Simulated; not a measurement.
MgRh: computed properties

All numbers below come from DFT PBEsol, scalar-relativistic, plane waves, PAW.

Cutoff 420 eV; k points 14×14×14 on the computed 2-atom cell (Γ-centred); Gaussian smearing, width 0.10 eV; no spin polarisation.

The structure is relaxed at this level of theory with its symmetry kept. Whether it is the stable form of this composition wasn't checked.

Space group Pm-3m (No. 221). a = 3.083 Å, b = 3.083 Å, c = 3.083 Å, α = 90.00°, β = 90.00°, γ = 90.00°
```
atom site symmetry x y z
  Mg    1a m-3m  0.0000  0.0000  0.0000
  Rh    1b m-3m  0.5000  0.5000  0.5000
```

| Item | Value |
| --- | --- |
| Space group | Pm-3m (No. 221) |
| Volume per atom | 14.65 Å³ |
| Formation energy from the elements' standard states (uncorrected) | -0.382 eV/atom |
| Kohn–Sham band gap | none (metal) |
| Density of states at the Fermi level | 0.96 states/eV per cell |
| Löwdin character within 0.5 eV of the Fermi level | Rh 4d 79 %, Mg 3s 8 %, unprojected 8 % |
| Bulk modulus | 127 GPa |
| Its pressure derivative | 4.5 |
| Bader charges (e) | Mg (1 in the cell) 1.53, Rh (1 in the cell) -1.53 |

Run times: 8 of the runs behind this needed 0.89 to 17 s of wall time each (median 3.7 s), on 1 to 4 threads of Arm Neoverse V1 (where recorded). Some hosts were shared, so the times are rough. The program was a development build.
